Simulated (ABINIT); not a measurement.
A run of ABINIT 10.8.3 (patched build):

File run.abi:

```
pp_dirpath "./"
pseudos "Hg.GGA_PBE-JTH.xml, Se.GGA_PBE-JTH.xml"

acell 3*1.0 Angstrom
rprim
     0.0000000000     2.9046120000     2.9046120000
     2.9046120000     0.0000000000     2.9046120000
     2.9046120000     2.9046120000     0.0000000000
ntypat 2
znucl 80 34
natom 2
typat 1 2
xred
     0.0000000000     0.0000000000     0.0000000000
     0.5000000000     0.5000000000     0.5000000000

ecut 19.0
pawecutdg 38.0
pawxcdev 0

kptopt 1
ngkpt 8 8 8
nshiftk 1
shiftk 0.0 0.0 0.0

ixc 11

nband 13
occopt 3
tsmear 0.00183747

nstep 100
tolvrs 1.0e-9

iomode 3
prtwf 0
prtden 0
prteig 0
prtebands 0
enunit 1
```

Potentials or basis: JTH PAW PBE v2.0.

Command:

```sh
$ abinit run.abi > log 2>&1
```

Hardware: 1 thread of Arm Neoverse V2 (shared host).

**Question.** Estimate the wall time of this run.

**Answer.** Wall time 33 s on 1 thread of Arm Neoverse V2, with other jobs on the host, peak memory 0.12 GiB. Counts: scf iterations 28, mpi ranks 1, k points 29, bands 13, plane waves 1325.
